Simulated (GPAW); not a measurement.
# BN (F-43m) in GPAW: notebook

The runs below take BN through equation of state, with PBE, r2SCAN.

Program: GPAW 26.7.0. These are calculated values, not measurements. Logs are shortened: lines on timing, memory, paths and dates and some standing lists are left out, and cuts for length are marked. The log counts tension as positive stress, the text compression.

**Measured values to compare with.**

From “Effect of nanostructuration on compressibility of cubic BN”, 2012, arxiv:1208.3664, for a bulk crystal of BN at 300 K: bulk modulus 395 ± 2 GPa.

How close the calculation comes is told below.

### 1 Starting point

The structure is cubic, space group F-43m (No. 216). The conventional cell has a = 3.626 Å, b = 3.626 Å, c = 3.626 Å, α = 90.00°, β = 90.00°, γ = 90.00°. N (site symmetry -43m) is surrounded by 4 B at 1.57 Å. B (site symmetry -43m) is surrounded by 4 N at 1.57 Å.

The cell is a database's computed one.

### 2 Equation of state, PBE

run.py

```python
from ase.eos import EquationOfState
from ase.io import Trajectory, read
from ase.units import GPa
from gpaw import GPAW, PW, setup_paths

setup_paths.insert(0, '.')

atoms = read('POSCAR')

traj = Trajectory('eos.traj', 'w')
volumes, energies = [], []
for x in [0.94, 0.96, 0.98, 1.0, 1.02, 1.04, 1.06]:
    a = atoms.copy()
    a.set_cell(atoms.cell * x**(1 / 3), scale_atoms=True)
    calc = GPAW(mode=PW(1100),
                xc='PBE',
                kpts={'size': (10, 10, 10), 'gamma': True},
                occupations={'name': 'fermi-dirac', 'width': 0.05},
                setups='sg15',
                nbands=-7,
                convergence={'density': 1e-05, 'energy': 1e-05},
                maxiter=150,
                txt=f'eos-{x:.2f}.txt')
    a.calc = calc
    energies.append(a.get_potential_energy(force_consistent=True))
    volumes.append(a.get_volume())
    p = -a.get_stress()[:3].mean() / GPa
    calc.write(f'eos-{x:.2f}.gpw')
    traj.write(a)
    print(f'{x:.2f} {volumes[-1]:10.4f} A^3 {energies[-1]:14.6f} eV {p:9.3f} GPa', flush=True)

v0, e0, B = EquationOfState(volumes, energies, eos='birchmurnaghan').fit()
print(f'V0 = {v0:.4f} A^3, E0 = {e0:.6f} eV, B0 = {B / GPa:.2f} GPa')
```

POSCAR

```
BN
1.0
    0.0000000000      1.8130010000      1.8130010000
    1.8130010000      0.0000000000      1.8130010000
    1.8130010000      1.8130010000      0.0000000000
N B
1 1
Direct
    0.2500000000      0.2500000000      0.2500000000
    0.0000000000      0.0000000000      0.0000000000
```

Potentials or basis: SG15 ONCV 1.2, pw.

Launch:

```console
$ OMP_NUM_THREADS=1 python run.py
```

Standard output:

```text
__  _  _
 | _ |_)|_||  |
 |__||  | ||/\| - 26.7.0

Input parameters:
  mode=PW(ecut=1100.0),
  convergence={'density': 1e-05, 'energy': 1e-05},
  kpts=MonkhorstPack(size=(10, 10, 10), gamma=True),
  maxiter=150,
  nbands=-7,
  occupations=Occupations(name='fermi-dirac', width=0.05),
  setups={'default': 'sg15'},
  xc=XC(name='PBE')

Diagonalizing LCAO Hamiltonian
Converting LCAO to pw mode

          N
       B

Atoms  # Å, Bohr magnetons
|   | symbol |        x |        y |        z |    initial magnetic moments |
|---|--------|----------|----------|----------|-----------------------------|
| 0 |      N | 0.887995 | 0.887995 | 0.887995 | ( 0.0000,  0.0000,  0.0000) |
| 1 |      B | 0.000000 | 0.000000 | 0.000000 | ( 0.0000,  0.0000,  0.0000) |

Unit cell  # Å
| periodic |        x |        y |        z |  lengths |    angles |
|----------|----------|----------|----------|----------|-----------|
|      yes | 0.000000 | 1.775991 | 1.775991 | 2.511630 | 60.000000 |
|      yes | 1.775991 | 0.000000 | 1.775991 | 2.511630 | 60.000000 |
|      yes | 1.775991 | 1.775991 | 0.000000 | 2.511630 | 60.000000 |

Number of symmetries: 24
Symmetry operations  # r_c * U_cc + t_c -> r_c
|    | kind |            matrix            |
|----|------|------------------------------|
|  0 |  E   |  1, 0, 0,  0, 1, 0,  0, 0, 1 |
|  1 |  σ   |  1, 0, 0,  0, 0, 1,  0, 1, 0 |
|  2 |  σ   |  1, 0,-1,  0, 1,-1,  0, 0,-1 |
|  3 |  C3  |  1, 0,-1,  0, 0,-1,  0, 1,-1 |
|  4 |  C3  |  1,-1, 0,  0,-1, 1,  0,-1, 0 |
|  5 |  σ   |  1,-1, 0,  0,-1, 0,  0,-1, 1 |
|  6 |  σ   |  0, 1, 0,  1, 0, 0,  0, 0, 1 |
|  7 |  C3  |  0, 1, 0,  0, 0, 1,  1, 0, 0 |
|  8 |  C2  |  0, 1,-1,  1, 0,-1,  0, 0,-1 |
|  9 |  S4  |  0, 1,-1,  0, 0,-1,  1, 0,-1 |
| 10 |  C3  |  0, 0, 1,  1, 0, 0,  0, 1, 0 |
| 11 |  σ   |  0, 0, 1,  0, 1, 0,  1, 0, 0 |
| 12 |  S4  |  0, 0,-1,  1, 0,-1,  0, 1,-1 |
| 13 |  C3  |  0, 0,-1,  0, 1,-1,  1, 0,-1 |
| 14 |  S4  |  0,-1, 1,  1,-1, 0,  0,-1, 0 |
| 15 |  C2  |  0,-1, 1,  0,-1, 0,  1,-1, 0 |
| 16 |  C3  |  0,-1, 0,  1,-1, 0,  0,-1, 1 |
| 17 |  S4  |  0,-1, 0,  0,-1, 1,  1,-1, 0 |
| 18 |  S4  | -1, 1, 0, -1, 0, 1, -1, 0, 0 |
| 19 |  C3  | -1, 1, 0, -1, 0, 0, -1, 0, 1 |
| 20 |  C3  | -1, 0, 1, -1, 1, 0, -1, 0, 0 |
| 21 |  S4  | -1, 0, 1, -1, 0, 0, -1, 1, 0 |
| 22 |  σ   | -1, 0, 0, -1, 1, 0, -1, 0, 1 |
| 23 |  C2  | -1, 0, 0, -1, 0, 1, -1, 1, 0 |

BZ-sampling:
  Number of BZ points: 1000
  Number of IBZ points: 47

  Monkhorst-Pack size: [10, 10, 10]
  Monkhorst-Pack shift: [0.05, 0.05, 0.05]

K-points  # in reciprocal-cell coordinates
|     |                                coordinates |     weight |
|-----|--------------------------------------------|------------|
|   0 | (  0.00000000,   0.00000000,   0.00000000) | 0.00100000 |
|   1 | (  0.10000000,   0.10000000,   0.00000000) | 0.00600000 |
|   2 | (  0.10000000,   0.10000000,   0.10000000) | 0.00800000 |
|   3 | (  0.20000000,   0.10000000,   0.10000000) | 0.01200000 |
|   4 | (  0.20000000,   0.20000000,   0.00000000) | 0.00600000 |
|   5 | (  0.20000000,   0.20000000,   0.10000000) | 0.02400000 |
|   6 | (  0.20000000,   0.20000000,   0.20000000) | 0.00800000 |
|   7 | (  0.30000000,   0.20000000,   0.10000000) | 0.02400000 |
|   8 | (  0.30000000,   0.20000000,   0.20000000) | 0.02400000 |
|   9 | (  0.30000000,   0.30000000,   0.00000000) | 0.00600000 |
| ... |                                            |            |
|  46 | (  0.50000000,   0.50000000,   0.50000000) | 0.00400000 |

Plane wave coefficients: 944
Cutoff: 1100.0 eV

Spin-components: 1 (collinear spins)
Bands:           11
Projectors:      8
Spin-degeneracy: 2
Datatype:        complex128

Parallelization:
  kpt:    1
  domain: 1
  band:   1

Density:
  Valence electrons: 8.0
  Components: 1
  Grid points: [20 20 20]
  Charge: 0.0  # |e|

Potential:
  Grid points: [20 20 20]

species:
  Norm-conserving UPF setup:
    Element:    N
    Z:          7
    Valence:  5.0
  Projectors:
    l=0 rcut=1.63
    l=0 rcut=1.63
    l=1 rcut=1.63
    l=1 rcut=1.63
  No states stored on this setup
  Local potential cutoff: 1.44
  Comp charge cutoff:     1.44
  File: ./N_ONCV_PBE-1.2.upf

    LCAO basis set for N:
      Name: atompaw.sz
      This basis set was not loaded from a file
      Number of radial functions: 2
      Number of spherical harmonics: 4
        l=0, rc=8.9500 Bohr: 2s e=-0.683 f=2.000
        l=1, rc=8.9500 Bohr: 2p e=-0.263 f=3.000
      Number of RI-basis functions 0

  Norm-conserving UPF setup:
    Element:    B
    Z:          5
    Valence:  3.0
  Projectors:
    l=0 rcut=1.93
    l=0 rcut=1.93
    l=1 rcut=1.93
    l=1 rcut=1.93
  No states stored on this setup
  Local potential cutoff: 2.14
  Comp charge cutoff:     2.14
  File: ./B_ONCV_PBE-1.2.upf

    LCAO basis set for B:
      Name: atompaw.sz
      This basis set was not loaded from a file
      Number of radial functions: 2
      Number of spherical harmonics: 4
        l=0, rc=8.9500 Bohr: 2s e=-0.344 f=2.000
        l=1, rc=8.9500 Bohr: 2p e=-0.132 f=1.000
      Number of RI-basis functions 0

Reference energy: 0.000000  # eV

eigensolver:
  PPCG
  Converge bands: occupied
  niter=2

density mixing:
  MSR1-Mixer
  Pratt-step length: 0.05
  Maximum mixing coefficient: 0.75
  Old densities: 10
  SVD Regularization: 0.005
  Good broyden scale: 1.0
  Trust region scale: 1.0
  Backstep threshold: 4.0
  History deletion threshold: 6.0
  Fourier metric: weight=20.0, sigma=0.015

occupation numbers:
  Fermi-Dirac:
    width: 0.0500  # eV

poisson solver:
  ecut: 8800.0  # eV

xc functional:
  name: PBE with 2 nearest neighbor stencil

convergence criteria:
- Maximum integral of absolute [dens]ity change: 1e-05 electrons / valence electron
- Maximum [total energy] change in last 3 cyles: 1e-05 eV / valence electron
- Maximum integral of absolute [eigenst]ate change: 4e-08 eV^2 / valence electron
maximum number of iterations: 150

SCF iterations
|iter     | |      energy | eigst |  dens |
|---------|-|-------------|-------|-------|
|iter:   1| | -351.431245 | +0.26 |       |
|iter:   2| | -351.219174 | -1.82 | -0.70 |
|iter:   3| | -350.330468 | -0.90 | -0.74 |
|iter:   4| | -350.312696 | -2.64 | -1.35 |
|iter:   5| | -350.311416 | -3.26 | -1.80 |
|iter:   6| | -350.311450 | -5.15 | -2.57 |
|iter:   7| | -350.311449c| -6.48 | -3.59 |
|iter:   8| | -350.311450c| -8.15c| -4.35 |
|iter:   9| | -350.311450c| -8.51c| -5.26c|

Converged in 9 steps
Energy contributions relative to reference atoms: (reference = 0.000000)

Energy contributions:
  Kinetic:         238.293787
  Coulomb:        -505.896345
  Zero:             19.820549
  External:          0.000000
  Xc:             -102.529441
  Entropy:          -0.000000
  Spinorbit:         0.000000
  ----------------------------
  Free energy:    -350.311450
  Extrapolated:   -350.311450

dipole moment: (-7.074949, -7.074949, -7.074949)  # |e|*Ang

Fermi level: 11.946
Eigenvalues  # (at kpt = [0.000, 0.000, 0.000])
| band index |      eig [eV] | occ [0-2] |
|------------|---------------|-----------|
|          0 |       -11.050 |     2.000 |
|          1 |         9.745 |     2.000 |
|          2 |         9.745 |     2.000 |
|          3 |         9.745 |     2.000 |
|          4 |        18.798 |     0.000 |
|          5 |        18.798 |     0.000 |
|          6 |        18.798 |     0.000 |
|          7 |        21.002 |     0.000 |
|          8 |        35.502 |     0.000 |
|          9 |        38.782 |     0.000 |
|         10 |        38.937 |     0.000 |

Gap: 4.612 eV
Transition (v -> c):
  (s=0, k=0, n=3, [0.00, 0.00, 0.00]) -> (s=0, k=41, n=4, [0.50, 0.50, 0.00])
Direct/indirect transitions are different
Direct gap: 9.054 eV
Transition at: (s=0, k=0, n=3, [0.00, 0.00, 0.00])

Stress tensor  # eV/Ang^3
|         x |         y |         z |
|-----------|-----------|-----------|
| -0.147613 | -0.000000 | -0.000000 |
| -0.000000 | -0.147613 |  0.000000 |
| -0.000000 |  0.000000 | -0.147613 |

# Writing to eos-0.94.gpw (mode='')
```

It took 63 s on 1 thread of Arm Neoverse V1, shared host; peak memory 0.19 GiB.

Results:

| Property | Result |
| --- | --- |
| Equilibrium volume | 5.94 Å³/atom |
| Bulk modulus | 370 GPa |
| Pressure derivative of the bulk modulus | 3.6 (rough: it moves with the points fitted) |

Energy against volume, from the lowest point:
```
volume (Å³/atom)  energy (meV/atom)
           5.602              23.53
           5.721               9.38
           5.840               1.72
           5.959               0.00
           6.078               3.69
           6.198              12.46
           6.317              25.57
```

### 3 Equation of state, r2SCAN

run.py, as its differences from that of step 2:

```diff
@@ -3,7 +3,5 @@
 from ase.units import GPa
-from gpaw import GPAW, PW, setup_paths
+from gpaw import GPAW, PW
 
-setup_paths.insert(0, '.')
-
-atoms = read('POSCAR')
+atoms = read('BN.xyz')
 
@@ -14,8 +12,7 @@
     a.set_cell(atoms.cell * x**(1 / 3), scale_atoms=True)
-    calc = GPAW(mode=PW(1100),
-                xc='PBE',
+    calc = GPAW(mode=PW(800),
+                xc='MGGA_X_R2SCAN+MGGA_C_R2SCAN',
                 kpts={'size': (10, 10, 10), 'gamma': True},
                 occupations={'name': 'fermi-dirac', 'width': 0.05},
-                setups='sg15',
-                nbands=-7,
+                nbands=11,
                 convergence={'density': 1e-05, 'energy': 1e-05},
```

BN.xyz

```xyz
2
Lattice="0.0000000000 1.8130010000 1.8130010000 1.8130010000 0.0000000000 1.8130010000 1.8130010000 1.8130010000 0.0000000000" Properties=species:S:1:pos:R:3 pbc="T T T"
N      0.9065005000      0.9065005000      0.9065005000
B      0.0000000000      0.0000000000      0.0000000000
```

Potentials or basis: GPAW PAW data sets (gpaw-data 1.2.1), pw.

Launch:

```console
$ OMP_NUM_THREADS=1 python run.py
```

Run time: 3.3 min. Hardware: 1 thread of Arm Neoverse V1, shared host; peak memory 0.35 GiB.

The run converged. Its results:

```
Equilibrium volume : 5.88 Å³/atom (rough: see the caveat)
Bulk modulus       : 391 GPa (rough)
```

Energy against volume, from the lowest point:
```tsv
volume (Å³/atom)	energy (meV/atom)
5.602	17.17
5.721	5.24
5.840	0.00
5.959	0.96
6.078	7.32
6.198	18.80
6.317	34.81
```

Caveat: the PAW data sets were made with another functional, which shifts forces and pressure a little.

### 4 Comparison with measurements

Step 2. A measured bulk modulus of BN is 395 GPa (300 K; quoted in “Effect of nanostructuration on compressibility of cubic BN”, 2012, arxiv:1208.3664); the calculated 370 GPa misses it by -6.4 %. The fit is for a static lattice scaled at fixed shape and fixed fractional positions.
